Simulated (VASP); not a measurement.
# NaInO2 (R-3m) in VASP: reference runs, part 2 of 2

VASP 6.6.1. The steps go on from the part before.

## (3) Equation of state, PBE, 11.63 Å³/atom (volume scaled by 0.94)

Input file INCAR:

```
SYSTEM = NaInO2
  PREC = Accurate
  ENCUT = 520
  EDIFF = 1E-7
  ISMEAR = -1
  SIGMA = 0.05
  LREAL = .FALSE.
  LASPH = .TRUE.
  NELM = 60
  ALGO = Normal
  ISIF = 2
  LWAVE = .FALSE.
  LCHARG = .FALSE.
  GGA = PE
  NBANDS = 24
```

Input file KPOINTS:

```
regular mesh
0
G
  10 10 10
  0 0 0
```

Input file POSCAR:

```
NaInO2
1.0
    1.5897478145      0.9178413287      5.3153582228
   -1.5897478145      0.9178413287      5.3153582228
    0.0000000000     -1.8356826573      5.3153582228
In Na O
1 1 2
Direct
    0.0000000000      0.0000000000      0.0000000000
    0.5000000000      0.5000000000      0.5000000000
    0.2615548700      0.2615548700      0.2615548700
    0.7384451300      0.7384451300      0.7384451300
```

Potentials or basis: VASP PAW PBE potentials, release 64 (In_d, Na_pv, O).

Command:

```console
cat potpaw_PBE.64/In_d/POTCAR potpaw_PBE.64/Na_pv/POTCAR potpaw_PBE.64/O/POTCAR > POTCAR
mpirun -np 1 vasp_std > vasp.out
```

Run time: 3.2 min. Hardware: 1 thread of Intel Xeon 6975P-C (Granite Rapids), shared host; peak memory 0.31 GiB.

It converged, with:

```
Free energy            : -20.1238 eV
Pressure               : 15.3 GPa
Largest force          : 0.773 eV/Å
Band gap on the k mesh : 2.43 eV, indirect (least direct gap 2.52 eV)
```

Caveat: spin-orbit coupling is left out, which moves the levels of the heavy elements.

## (4) Equation of state, PBE, 11.88 Å³/atom (volume scaled by 0.96)

Input file INCAR:

```
PREC = Accurate
ENCUT = 520
EDIFF = 1E-7
ISMEAR = -1
SIGMA = 0.05
LREAL = F
LASPH = T
NELM = 100
ALGO = Normal
ISIF = 2
LWAVE = F
LCHARG = F
GGA = PE
NBANDS = 24
```

Input file KPOINTS:

```
regular mesh
0
Gamma
  10 10 10
```

Input file POSCAR:

```
NaInO2
1.0
    1.6009435905      0.9243052130      5.3527915563
   -1.6009435905      0.9243052130      5.3527915563
    0.0000000000     -1.8486104259      5.3527915563
In Na O
1 1 2
Direct
    0.0000000000      0.0000000000      0.0000000000
    0.5000000000      0.5000000000      0.5000000000
    0.2615548700      0.2615548700      0.2615548700
    0.7384451300      0.7384451300      0.7384451300
```

Potentials or basis: VASP PAW PBE potentials, release 64 (In_d, Na_pv, O).

Command:

```console
cat potpaw_PBE.64/In_d/POTCAR potpaw_PBE.64/Na_pv/POTCAR potpaw_PBE.64/O/POTCAR > POTCAR
mpirun -np 1 vasp_std > vasp.out
```

OUTCAR:

```text
PREC = Accurate
   ENCUT = 520
   EDIFF = 1E-7
   ISMEAR = -1
   LREAL = F
   LASPH = T
   NELM = 100
   ISIF = 2
   GGA = PE

 Found    116 irreducible k-points:

 Following reciprocal coordinates:
            Coordinates               Weight
  0.000000  0.000000  0.000000      1.000000
  0.100000 -0.000000  0.000000      6.000000
  0.200000 -0.000000  0.000000      6.000000
  0.300000  0.000000 -0.000000      6.000000
[... 240 lines left out ...]

  FORCE on cell =-STRESS in cart. coord.  units (eV):
  Direction    XX          YY          ZZ          XY          YZ          ZX
  --------------------------------------------------------------------------------------
  -------------------------------------------------------------------------------------
  Total        3.5858825      3.5858825      3.1648135      0.0000000      0.0000000      0.0000000
  in kB      120.8881192    120.8881193    106.6929417      0.0000000      0.0000000      0.0000000
  external PRESSURE =     116.1563934 kB  Pullay stress =       0.0000000 kB

 VOLUME and BASIS-vectors are now :
 -----------------------------------------------------------------------------
  energy-cutoff  :      520.00
  volume of cell :       47.53
      direct lattice vectors                 reciprocal lattice vectors
     1.600943591  0.924305213  5.352791556     0.312315814  0.180315619  0.062272803
    -1.600943591  0.924305213  5.352791556    -0.312315814  0.180315619  0.062272803
     0.000000000 -1.848610426  5.352791556     0.000000000 -0.360631238  0.062272803

 POSITION                                       TOTAL-FORCE (eV/Angst)
 -----------------------------------------------------------------------------------
      0.00000      0.00000      0.00000        -0.000000     -0.000000     -0.000000
      0.00000      0.00000      8.02919         0.000000     -0.000000      0.000000
      0.00000      0.00000      4.20015        -0.000000     -0.000000     -0.580620
      0.00000      0.00000     11.85823        -0.000000      0.000000      0.580620
 -----------------------------------------------------------------------------------
    total drift:                                0.000000      0.000000     -0.000000

  FREE ENERGIE OF THE ION-ELECTRON SYSTEM (eV)
  ---------------------------------------------------
  free  energy   TOTEN  =       -20.2080082616 eV

  energy  without entropy=      -20.2080082616  energy(sigma->0) =      -20.20800826
```

stdout:

```text
POSCAR found type information on POSCAR InNaO
 POSCAR found :  3 types and       4 ions
 scaLAPACK will be used
 LDA part: xc-table for (Slater+PW92), standard interpolation
 POSCAR, INCAR and KPOINTS ok, starting setup
 FFT: planning ... GRIDC
 FFT: planning ... GRID_SOFT
 FFT: planning ... GRID
 WAVECAR not read
 entering main loop
```

Run time: 2.8 min. Hardware: 1 thread of Intel Xeon 6975P-C (Granite Rapids), shared host; peak memory 0.31 GiB.

What came out:

```yaml
Free_energy: -20.2080 eV
Pressure: 11.6 GPa
Largest_force: 0.581 eV/Å
Band_gap_on_the_k_mesh: 2.32 eV, indirect (least direct gap 2.40 eV)
```

Caveat: spin-orbit coupling is left out, which moves the levels of the heavy elements.

## (5) Equation of state, PBE, 12.13 Å³/atom (volume scaled by 0.98)

Input file INCAR:

```
PREC     = Accurate       # precision mode
ENCUT    = 520            # plane-wave cutoff, eV
EDIFF    = 1E-7           # SCF threshold, eV
ISMEAR   = -1             # smearing method
SIGMA    = 0.05           # smearing width, eV
LREAL    = False          # projectors in reciprocal space
LASPH    = True           # aspherical terms in the spheres
NELM     = 60             # most SCF steps
ALGO     = Normal         # electronic algorithm
ISIF     = 2              # what is computed and relaxed
LWAVE    = False          # write WAVECAR
LCHARG   = False          # write CHGCAR
GGA      = PE             # functional
NBANDS   = 24             # bands
```

Input file KPOINTS:

```
Automatic mesh
0
Gamma
  10 10 10
```

Input file POSCAR:

```
NaInO2
1.0
    1.6119849297      0.9306799331      5.3897085267
   -1.6119849297      0.9306799331      5.3897085267
    0.0000000000     -1.8613598662      5.3897085267
In Na O
1 1 2
Direct
    0.0000000000      0.0000000000      0.0000000000
    0.5000000000      0.5000000000      0.5000000000
    0.2615548700      0.2615548700      0.2615548700
    0.7384451300      0.7384451300      0.7384451300
```

Command:

```console
cat potpaw_PBE.64/In_d/POTCAR potpaw_PBE.64/Na_pv/POTCAR potpaw_PBE.64/O/POTCAR > POTCAR
mpirun -np 1 vasp_std > vasp.out
```

It took 3.9 min on 1 thread of Intel Xeon 6975P-C (Granite Rapids), shared host; peak memory 0.33 GiB.

Results (log left out):

```
Free energy            : -20.2704 eV
Pressure               : 8.3 GPa
Largest force          : 0.404 eV/Å
Band gap on the k mesh : 2.21 eV, indirect (least direct gap 2.29 eV)
```

Caveat: spin-orbit coupling is left out, which moves the levels of the heavy elements.

## (6) Equation of state, PBE, 12.62 Å³/atom (volume scaled by 1.02)

Input file INCAR:

```
  PREC = Accurate
  ENCUT = 520
  EDIFF = 1E-7
  ISMEAR = -1
  SIGMA = 0.05
  LREAL = False
  LASPH = True
  NELM = 80
  ALGO = Normal
  ISIF = 2
  LWAVE = False
  LCHARG = False
  GGA = PE
  NBANDS = 24
```

Input file KPOINTS:

```
regular mesh
0
Gamma
  10 10 10
```

Input file POSCAR:

```
NaInO2
1.0
    1.6336248936      0.9431737721      5.4620622413
   -1.6336248936      0.9431737721      5.4620622413
    0.0000000000     -1.8863475441      5.4620622413
In Na O
1 1 2
Direct
    0.0000000000      0.0000000000      0.0000000000
    0.5000000000      0.5000000000      0.5000000000
    0.2615548700      0.2615548700      0.2615548700
    0.7384451300      0.7384451300      0.7384451300
```

Potentials or basis: VASP PAW PBE potentials, release 64 (In_d, Na_pv, O).

Command:

```console
cat potpaw_PBE.64/In_d/POTCAR potpaw_PBE.64/Na_pv/POTCAR potpaw_PBE.64/O/POTCAR > POTCAR
mpirun -np 1 vasp_std > vasp.out
```

It took 4.3 min on 1 thread of Intel Xeon 6975P-C (Granite Rapids), shared host; peak memory 0.37 GiB.

Results (log left out):

```
Free energy            : -20.3384 eV
Pressure               : 2.6 GPa
Largest force          : 0.095 eV/Å
Band gap on the k mesh : 2.01 eV, indirect (least direct gap 2.09 eV)
```

Caveat: spin-orbit coupling is left out, which moves the levels of the heavy elements.

## (7) Equation of state, PBE, 12.87 Å³/atom (volume scaled by 1.04)

Input file INCAR:

```
  ALGO = Normal
  EDIFF = 1E-7
  ENCUT = 520
  GGA = PE
  ISIF = 2
  ISMEAR = -1
  LASPH = T
  LCHARG = F
  LREAL = F
  LWAVE = F
  NBANDS = 24
  NELM = 60
  PREC = Accurate
  SIGMA = 0.05
```

Input file KPOINTS:

```
k-points
0
Gamma
  10 10 10
```

Input file POSCAR:

```
NaInO2
1.0
    1.6442331447      0.9492984487      5.4975311718
   -1.6442331447      0.9492984487      5.4975311718
    0.0000000000     -1.8985968974      5.4975311718
In Na O
1 1 2
Direct
    0.0000000000      0.0000000000      0.0000000000
    0.5000000000      0.5000000000      0.5000000000
    0.2615548700      0.2615548700      0.2615548700
    0.7384451300      0.7384451300      0.7384451300
```

Command:

```console
cat potpaw_PBE.64/In_d/POTCAR potpaw_PBE.64/Na_pv/POTCAR potpaw_PBE.64/O/POTCAR > POTCAR
mpirun -np 1 vasp_std > vasp.out
```

Run time: 4.9 min. Hardware: 1 thread of Intel Xeon 6975P-C (Granite Rapids), shared host; peak memory 0.39 GiB.

Results (log left out):

* Free energy: -20.3479 eV
* Pressure: 0.2 GPa
* Largest force: 0.041 eV/Å
* Band gap on the k mesh: 1.92 eV, indirect (least direct gap 1.99 eV)

Caveat: spin-orbit coupling is left out, which moves the levels of the heavy elements.

## (8) Equation of state, PBE, 13.12 Å³/atom (volume scaled by 1.06)

Input file INCAR:

```
PREC = Accurate
ENCUT = 520
EDIFF = 1E-7
ISMEAR = -1
SIGMA = 0.05
LREAL = False
LASPH = True
NELM = 80
ALGO = Normal
ISIF = 2
LWAVE = False
LCHARG = False
GGA = PE
NBANDS = 24
```

Input file KPOINTS:

```
Automatic mesh
0
Gamma
  10 10 10
```

Input file POSCAR:

```
NaInO2
1.0
    1.6547062496      0.9553450986      5.5325482380
   -1.6547062496      0.9553450986      5.5325482380
    0.0000000000     -1.9106901973      5.5325482380
In Na O
1 1 2
Direct
    0.0000000000      0.0000000000      0.0000000000
    0.5000000000      0.5000000000      0.5000000000
    0.2615548700      0.2615548700      0.2615548700
    0.7384451300      0.7384451300      0.7384451300
```

Command:

```console
cat potpaw_PBE.64/In_d/POTCAR potpaw_PBE.64/Na_pv/POTCAR potpaw_PBE.64/O/POTCAR > POTCAR
mpirun -np 1 vasp_std > vasp.out
```

Run time: 5.1 min. Hardware: 1 thread of Intel Xeon 6975P-C (Granite Rapids), shared host; peak memory 0.39 GiB.

It converged, with:

```yaml
Free_energy: -20.3432 eV
Pressure: -2.0 GPa
Largest_force: 0.165 eV/Å
Band_gap_on_the_k_mesh: 1.83 eV, indirect (least direct gap 1.90 eV)
```

Caveat: spin-orbit coupling is left out, which moves the levels of the heavy elements.

## (9) Equation of state, PBE

Potentials or basis: VASP PAW PBE potentials, release 64 (In_d, Na_pv, O).

This step only gathers the single runs of the series.

What came out:

| Quantity | Value |
| --- | --- |
| Equilibrium volume | 12.91 Å³/atom |
| Bulk modulus at fixed shape and positions | 117 GPa |
| Pressure derivative of the bulk modulus | 4.7 |

Energy against volume, from the lowest point:
```
volume (Å³/atom)  energy (meV/atom)
          11.634              56.03
          11.881              34.96
          12.129              19.37
          12.376               8.68
          12.624               2.37
          12.871               0.00
          13.119               1.16
```

Caveat: the cell was scaled at fixed shape and fractional positions, which overstates the stiffness of a crystal with free parameters, most of all of layers and chains.
